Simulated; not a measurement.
Bulk crystal (K2NiO2) after relaxation:

Space group I4/mmm (No. 139). a = 4.016 Å, b = 4.016 Å, c = 12.804 Å, α = 90.00°, β = 90.00°, γ = 90.00°
```tsv
atom	site	symmetry	x	y	z
K	4e	4mm	0.5000	0.5000	0.1527
Ni	2a	4/mmm	0.0000	0.0000	0.0000
O	4e	4mm	0.5000	0.5000	0.3672
```

Miller indices refer to the conventional cell of I4/mmm (No. 139), a = 4.016 Å, b = 4.016 Å, c = 12.804 Å, α = 90.00°, β = 90.00°, γ = 90.00°. The bulk's gap is 0.89 eV.

Theory: DFT PBE, scalar-relativistic, plane waves, PAW. Cutoff 420 eV, Gaussian smearing of 0.05 eV, collinear spin. A dipole correction acts along the normal.

A relaxed slab with low-index faces, about a nanometre thick, has these properties:

- Surface energy (mean of both faces): 0.20 J/m²
- Gap of the slab on the mesh: 0.99 eV
- Sequence of site moments over 0.05 μB in size, bottom to top: O 0.31, Ni 1.18, O 0.30, O 0.30, Ni 1.18, O 0.31 μB

(1) Which low-index plane was cut, and which atoms end it?

An odd mesh misses points on the zone edge, so a gap read on it can be too wide. Moments started parallel, and an antiferromagnetic order may lie lower. Semilocal functionals without U can misjudge the magnetic state of such a slab.

Answers

(1) The (001) plane, with K in the top plane and K in the bottom one as cut, before relaxation. The planes from bottom to top: K, O, Ni, O, K, K, O, Ni, O, K.

Wall times, where recorded: PBE cell relaxation (5 atoms), 1.9 min on one thread of AMD EPYC 9R45 (Zen 5); PBE single point (10 atoms), 2 min on one thread (processor not recorded); PBE relaxation (10 atoms), 2.2 min on one thread (processor not recorded). Each time covers all that its run computed. Some hosts were shared, so the times are rough. The program was a development build.
